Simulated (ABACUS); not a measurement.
Input of an ABACUS 3.10.1 run:

Contents of run_abacus.py:

```python
"""ABACUS run from a structure file: ASE reads it, the script writes STRU, KPT and INPUT."""
import re
import subprocess
from ase.io import read
from ase.units import Bohr

atoms = read("POSCAR")
atoms = atoms[(-atoms.numbers).argsort(kind="stable")]  # ABACUS lists atoms element by element
pseudo = {'Si': 'Si_ONCV_PBE-1.2.upf', 'C': 'C_ONCV_PBE-1.2.upf'}
orbital = {}
magmoms = None
kmesh = [6, 6, 6]
params = {
    'suffix': 'SiC',
    'calculation': 'scf',
    'basis_type': 'pw',
    'pseudo_dir': './',
    'symmetry': 1,
    'dft_functional': 'MGGA_X_M06_L+MGGA_C_M06_L',
    'ecutwfc': 95,
    'pseudo_rcut': 10,
    'nspin': 1,
    'nbands': 14,
    'ks_solver': 'dav',
    'smearing_method': 'fd',
    'smearing_sigma': 0.00367493,
    'scf_thr': 1e-08,
    'scf_nmax': 100,
    'mixing_type': 'broyden',
    'mixing_beta': 0.7,
    'cal_force': 1,
    'cal_stress': 1,
    'mixing_tau': 1,
    'out_chg': 1,
    'out_pot': 2,
    'out_elf': 1,
}

symbols = atoms.get_chemical_symbols()
elements = list(dict.fromkeys(symbols))
lines = ["ATOMIC_SPECIES"] + [f"{e} {atoms.get_masses()[symbols.index(e)]:.4f} {pseudo[e]}" for e in elements]
if orbital:
    lines += ["", "NUMERICAL_ORBITAL"] + [orbital[e] for e in elements]
lines += ["", "LATTICE_CONSTANT", f"{1 / Bohr:.10f}", "", "LATTICE_VECTORS"]
lines += [" ".join(f"{x:.10f}" for x in v) for v in atoms.cell]
lines += ["", "ATOMIC_POSITIONS", "Direct"]
for e in elements:
    lines += ["", e, "0.0", str(symbols.count(e))]
    for i, p in enumerate(atoms.get_scaled_positions(wrap=False)):
        if symbols[i] == e:
            mag = "" if magmoms is None else " mag " + " ".join(str(x) for x in (magmoms[i] if isinstance(magmoms[i], list) else [magmoms[i]]))
            lines.append(" ".join(f"{x:.10f}" for x in p) + " 1 1 1" + mag)
open("STRU", "w").write("\n".join(lines) + "\n")
open("KPT", "w").write("K_POINTS\n0\nGamma\n%d %d %d 0 0 0\n" % tuple(kmesh))
open("INPUT", "w").write("INPUT_PARAMETERS\n" + "".join(f"{k:<20s}{v}\n" for k, v in params.items()))

done = subprocess.run(['mpirun', '-np', '4', 'abacus'])
if done.returncode:
    raise SystemExit(done.returncode)
log = open("OUT.SiC/running_scf.log").read()
print("final energy (eV):", re.findall(r"FINAL_ETOT_IS (\S+)", log))
```

File POSCAR:

```
SiC
1.0
    0.0000000000      2.1790000000      2.1790000000
    2.1790000000      0.0000000000      2.1790000000
    2.1790000000      2.1790000000      0.0000000000
Si C
1 1
Direct
    0.0000000000      0.0000000000      0.0000000000
    0.7500000000      0.7500000000      0.7500000000
```

Potentials or basis: SG15 ONCV 1.2 PBE, plane waves.

Launch:

```bash
$ OMP_NUM_THREADS=1 python run_abacus.py > log
```

(1) Predict the band gap on the k mesh.

(2) Estimate the pressure.

## Answers

(1) 1.70 eV, indirect (least direct gap 4.89 eV).

(2) -2.2 GPa.

Caveat: the potentials were made for another functional, which shifts forces and pressure.

**What was measured.**

“Insight into the structural, elastic and electronic properties of a new orthorhombic 6O-SiC polytype”, 2020, pmc:7200658 quotes, for a bulk crystal of SiC: band gap 2.4 eV (indirect).

A measured gap of SiC is 2.4 eV (indirect; quoted in “Insight into the structural, elastic and electronic properties of a new orthorhombic 6O-SiC polytype”, 2020, pmc:7200658); the calculated 1.70 eV misses it by -0.70 eV. The value is that of M06-L on a finite k mesh, which can miss the band edges, without temperature or zero-point motion.

Cost: the M06-L band structure behind this (2 atoms in its input) took 20 s of wall time on 4 MPI ranks of AMD EPYC 7R43 (Zen 3). The host was shared, so the time is rough.
